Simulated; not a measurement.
TiCo$_{2}$: a faulty run and its cure

Someone meant to compute TiCo$_{2}$ with PBEsol, plane waves and PAW and wrote this input.

```yaml
crystal:
  lattice:
    - [0.0, 3.352, 3.352]
    - [3.352, 0.0, 3.352]
    - [3.352, 3.352, 0.0]
  atoms:
    - { symbol: Ti, position: [0.5, 0.5, 0.5], spin: -0.31 }
    - { symbol: Ti, position: [0.75, 0.75, 0.75], spin: -0.31 }
    - { symbol: Co, position: [0.125, 0.125, 0.125], spin: 0.82 }
    - { symbol: Co, position: [0.625, 0.125, 0.125], spin: 0.82 }
    - { symbol: Co, position: [0.125, 0.125, 0.625], spin: 0.82 }
    - { symbol: Co, position: [0.125, 0.625, 0.125], spin: 0.82 }
basis:
  ecutwfc: 420
kpoints:
  mp_grid: { grid: [10, 10, 10] }
hamiltonian:
  xc: pbesol
scf:
  occupations: { method: gaussian, width: 0.1 }
  max_iter: 2
  convergence: { accept_max_iter: true }
  initial_density: { chi_scale: 0, normalization: atom }
output:
  forces: true
  stress: true
  eigenvalues: true
  populations: true
magnetization:
  spin_polarized: true
```

Command:

```bash
dft run input.yaml --threads 1 --pin off --max-ram 2560MiB --backend cpu --events-out ev --progress --plain --runs-dir out
```

The program printed (HF is the Harris–Foulkes energy, dr2 the density residual in eV):

```text
Warning: output.stress: scf.convergence.accept_max_iter lets an SCF close with its threshold on dr2 unmet. What such a close leaves in the stress no threshold then bounds, and a free energy that looks settled does not show it. To mend it, remove scf.convergence.accept_max_iter
Pseudopotential: Ti, paw, valence charge 12, recommended cutoff 420 eV (normal)
Pseudopotential: Co, paw, valence charge 17, recommended cutoff 420 eV (normal)
Crystal: 6 atoms, lattice volume = 75.326 Å³
Basis set: ecut = 420 eV, 1459 PW (Γ), exchange–correlation on 64×64×64 points (8 copies of the dense FFT grid, shifted against one another)
Bands: 58, of which v1, the nominal top of the filled ones, is band 46 counted from 1 (45 counted from 0)
Symmetry: 48 space group operations
Space group: Fd-3m (ITA 227), of the structure as read, at distance tolerance 4.2e-5 Å
k-points: 47 of 1000
PAW frozen core: Ti, regenerated for the run's functional, and the local potential with it (the file was generated under x = pbe(κ = 0.804, μ = 0.2195), c = pbe(β = 0.0667))
PAW frozen core: Co, regenerated for the run's functional, and the local potential with it (the file was generated under x = pbe(κ = 0.804, μ = 0.2195), c = pbe(β = 0.0667))
Initial density: superposition of atomic densities
Starting moments: Σ|m| = 3.9 μB on 6 of 6 sites
SCF iter   1: HF=-25322.747459 eV  Δρ=9.63e-2 (↑3.72e-2 ↓9.63e-2) dr2=8.15e0  dr2_m=8.92e-1  M=3.728 μB ∫|m|=4.576 μB
spin=Collinear: Kerker preconditioning applied to the charge; magnetization (m = ρ↑ − ρ↓) channel mixes plain (no charge-response kernel on spin).
SCF iter   2: F=-25266.642565 eV  HF=-25326.534670 eV  Δρ=1.67e-1 (↑9.44e-2 ↓1.67e-1) dr2=6.39e1  dr2_m=1.04e0  M=1.478 μB ∫|m|=2.256 μB
stopped at the declared iteration budget: scf.max_iter = 2 spent with dr2 = 6.4e1 eV against the standard gate 1.0e-7 eV (scf.convergence.accept_max_iter; the run is reported unconverged — every observable carries the unconverged density's error)
SCF 1 stopped at its iteration budget after 2 iterations (unconverged): F = -25266.642565 eV  dr2 = 6.39e1
SCF stopped at the declared iteration budget after 2 iterations (unconverged)
Magnetization: 1.4783 μB (46.7391 up, 45.2609 down)
Absolute magnetization: 2.2563 μB (∫|ρ↑−ρ↓|, with the PAW one-centre terms)
Per-site moments (μB) at R_I (Å): [(-0.0995, 1.1464), (-0.0995, 1.1464), (0.4656, 0.9777), (0.4656, 0.9777), (0.4656, 0.9777), (0.4656, 0.9777)]
Free energy (F): -25266.642565 eV
E sigma→0 (E₀):  -25266.634737 eV
Entropy (-TS):   -0.015656 eV (-2.609 meV/atom)
Fermi energy:    16.433779 eV
--- Forces (eV/Å), atoms counted from 1 ---
  atom   1  Ti     0.00000000     0.00000000    -0.00000000
  atom   2  Ti    -0.00000000     0.00000000    -0.00000000
  atom   3  Co    -0.00000000     0.00000000     0.00000000
  atom   4  Co    -0.00000000    -0.00000000     0.00000000
  atom   5  Co    -0.00000000     0.00000000     0.00000000
  atom   6  Co    -0.00000000    -0.00000000     0.00000000
--- Stress (GPa, compression-positive) ---
       56.592558      -0.000000       0.000000
        0.000000      56.592558       0.000000
        0.000000       0.000000      56.592558
  P = ⅓ Tr σ = 56.5926 GPa (565.926 kbar)
```

Question: Why did this happen?

Answer: The fault is an unconverged density accepted at the iteration limit. The numbers come from a density that isn't self-consistent. The cure is a higher limit and no acceptance.

Mended input, as a difference (which also takes the starting density and starting moments of the reference run):

```diff
 crystal:
   atoms:
-    - { symbol: Ti, position: [0.5, 0.5, 0.5], spin: -0.31 }
-    - { symbol: Ti, position: [0.75, 0.75, 0.75], spin: -0.31 }
-    - { symbol: Co, position: [0.125, 0.125, 0.125], spin: 0.82 }
-    - { symbol: Co, position: [0.625, 0.125, 0.125], spin: 0.82 }
-    - { symbol: Co, position: [0.125, 0.125, 0.625], spin: 0.82 }
-    - { symbol: Co, position: [0.125, 0.625, 0.125], spin: 0.82 }
+    - { symbol: Ti, position: [0.5, 0.5, 0.5], spin: -0.33 }
+    - { symbol: Ti, position: [0.75, 0.75, 0.75], spin: -0.33 }
+    - { symbol: Co, position: [0.125, 0.125, 0.125], spin: 0.85 }
+    - { symbol: Co, position: [0.625, 0.125, 0.125], spin: 0.85 }
+    - { symbol: Co, position: [0.125, 0.125, 0.625], spin: 0.85 }
+    - { symbol: Co, position: [0.125, 0.625, 0.125], spin: 0.85 }
 scf:
-  max_iter: 2
-  convergence: { accept_max_iter: true }
-  initial_density: { chi_scale: 0, normalization: atom }
```

With the mended input the run converges and gives site moments (μB) Ti -0.28 (×2), Co +0.74 (×4), no gap.

Time of the mended run: 23 s on 1 thread of Intel(R) Xeon(R) 6975P-C (Granite Rapids), on a shared host, peak memory 0.67 GiB.